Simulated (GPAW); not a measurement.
NbIr:

```
CELL_PARAMETERS angstrom
2.85035 0.00000 0.00000
0.00000 2.85035 0.00000
0.00000 0.00000 3.86100
ATOMIC_POSITIONS crystal
Ir 0.00000 0.00000 0.00000
Nb 0.50000 0.50000 0.50000
```

Base run:

- Program: GPAW 26.7.0
- Functional: SCAN
- Potentials or basis: GPAW PAW data sets (gpaw-data 1.2.1)
- Cutoff: 600 eV
- Basis: pw
- k mesh: 9 × 9 × 7
- Occupations: fermi-dirac, width 0.05 eV
- Spin: no spin polarisation

Its results: band gap on the k mesh none (metal or under the smearing width); pressure -3.5 GPa.

Q: The run is repeated on the same cell with these changes: functional from SCAN to RPBE; potentials or basis from GPAW PAW data sets (gpaw-data 1.2.1) to the program's PAW data sets (release 1.2.1) made for this functional. What comes out?

A: Band gap on the k mesh none (metal or under the smearing width); pressure 8.9 GPa.

Caveats: the PAW data sets were made with another functional, which shifts forces and pressure a little (some runs).

Wall-clock times with 2 atoms in the input: RPBE single point, 43 s; SCAN single point, 2.6 min. They ran on one thread of Arm Neoverse V1. Each time covers all that its run computed. The hosts were shared with other jobs, which can slow a run.
